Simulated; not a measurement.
**CaHI: single run**

The command:

```bash
dft run input.yaml --threads 1 --pin off --max-ram 2560MiB --backend cpu --events-out ev --progress --plain --runs-dir out
```

The input file (plane waves):

```yaml
crystal:
  lattice:
    - [4.03666, 0.0, 0.0]
    - [0.0, 4.03666, 0.0]
    - [0.0, 0.0, 8.86558]
  atoms:
    - { symbol: Ca, position: [0.0, 0.5, 0.16] }
    - { symbol: Ca, position: [0.5, 0.0, 0.84] }
    - { symbol: H, position: [0.0, 0.0, 0.0] }
    - { symbol: H, position: [0.5, 0.5, 0.0] }
    - { symbol: I, position: [0.0, 0.5, 0.675] }
    - { symbol: I, position: [0.5, 0.0, 0.325] }
  symmetry: { detect: false }
kpoints:
  mp_grid: { grid: [5, 5, 2], shift: [0, 0, 0] }
magnetization:
  spin_polarized: false
scf:
  occupations: { method: fermi_dirac }
hamiltonian:
  pseudopotentials: { kind: paw }
  xc: pbe
basis:
  ecutwfc: 420
output:
  forces: true
  stress: true
  eigenvalues: true
  write_density: true
  write_potential: true
  elf: true
  volumetric_format: npy
```

Origin of the cell: a database entry, scaled a little.

The smearing width isn't typed, so it takes its default of 0.1 eV.

Output (shortened):

```
Pseudopotentials: kind: paw
Pseudopotential: Ca, paw, valence charge 10, recommended cutoff 420 eV (normal), Ca.paw
Pseudopotential: H, paw, valence charge 1, recommended cutoff 420 eV (normal), H.paw
Pseudopotential: I, paw, valence charge 17, recommended cutoff 420 eV (normal), I.paw
Functional definition: PBE
  exchange = pbe_x(kappa = kappa, mu = beta*pi^2/3)
  correlation = pbe_c(beta = beta)
Crystal: 6 atoms, lattice volume = 144.461 Å³
Basis set: ecut = 420 eV, 2821 PW (Γ), exchange–correlation on 54×54×120 points (8 copies of the dense FFT grid, shifted against one another)
Bands: 34, of which v1, the nominal top of the filled ones, is band 28 counted from 1 (27 counted from 0)
Symmetry: 1 space group operations
k-points: 26 of 50 (time reversal used)
[… 6 lines left out …]
Initial density: superposition of atomic densities (neutral atoms: chi_scale 0, normalization atom), corrected by the library's trained network
Functional: x = pbe(κ = 0.804, μ = 0.219515), c = pbe(β = 0.066725)
SCF iter   1: F=—  HF=-18697.789247 eV  Δρ=1.04e-3  dr2=1.46e-3
SCF iter   2: F=—  HF=-18697.789720 eV  Δρ=6.40e-4  dr2=7.60e-4
SCF iter   3: F=—  HF=-18697.790026 eV  Δρ=2.53e-4  dr2=6.95e-5
SCF iter   4: F=—  HF=-18697.790158 eV  Δρ=6.34e-5  dr2=1.57e-5
SCF iter   5: F=—  HF=-18697.790158 eV  Δρ=2.69e-5  dr2=3.02e-6
SCF iter   6: F=—  HF=-18697.790157 eV  Δρ=8.03e-6  dr2=3.14e-7
SCF iter   7: F=-18697.790157 eV  HF=-18697.790157 eV  Δρ=2.85e-6  dr2=5.32e-8
SCF 1 converged in 7 iterations: F = -18697.790157 eV  dr2 = 5.32e-8
SCF converged after 7 iterations
Free energy (F): -18697.790157 eV
Harris-Foulkes:  -18697.790157 eV  (|F-HF|=4.82e-8)
Internal energy: -18697.790157 eV  (E = F + TS)
E sigma→0 (E₀):  -18697.790157 eV
Entropy (-TS):   -0.000000 eV (-0.000 meV/atom)
Fermi energy:    7.013317 eV
--- Per-component energies (eV) ---
  E_band       = -1053.243469
  E_kinetic    = 959.372406
  E_local      = -5497.800233  (includes V_loc(G=0)·N_el)
  E_nonlocal   = -51.349178
  E_hartree    = 2562.897907
  E_xc         = -549.467886
  E_vxc        = -624.010196  (∫ρ·V_xc dr)
  E_paw        = -11351.134591  (= ΣΔE_a)
  E_vpaw       = -965.245464  (= ΣTr[D̂ρ^β])
  E_aug_tail   = -0.002217  (compensation charges beyond the density's cutoff)
  E_ewald      = -4770.306364
  E_smearing   = -0.000000  (= −TS)
  Σ components = -18697.790157   (vs F -18697.790157, Δ=0.00e0)
--- Forces (eV/Å), atoms counted from 1 ---
  atom   1  Ca     0.000000     0.000000    -0.936974
  atom   2  Ca     0.000001     0.000000     0.936974
  atom   3  H      0.000001    -0.000001     0.000001
  atom   4  H     -0.000001     0.000001    -0.000002
  atom   5  I      0.000001     0.000000    -0.100992
  atom   6  I      0.000001    -0.000000     0.100992
  max |Σ_I F_I| component: 2.90e-6 eV/Å
--- Stress (GPa, compression-positive) ---
       -0.050968       0.000001       0.000004
        0.000001      -0.050974       0.000002
        0.000003       0.000002      -0.824981
  P = ⅓ Tr σ = -0.3090 GPa (-3.090 kbar)
```

Caveats: no spin-orbit coupling, though heavy elements are present.

Time: 13 s of wall time on 1 CPU thread(s) of a shared host, from the program's own first density.
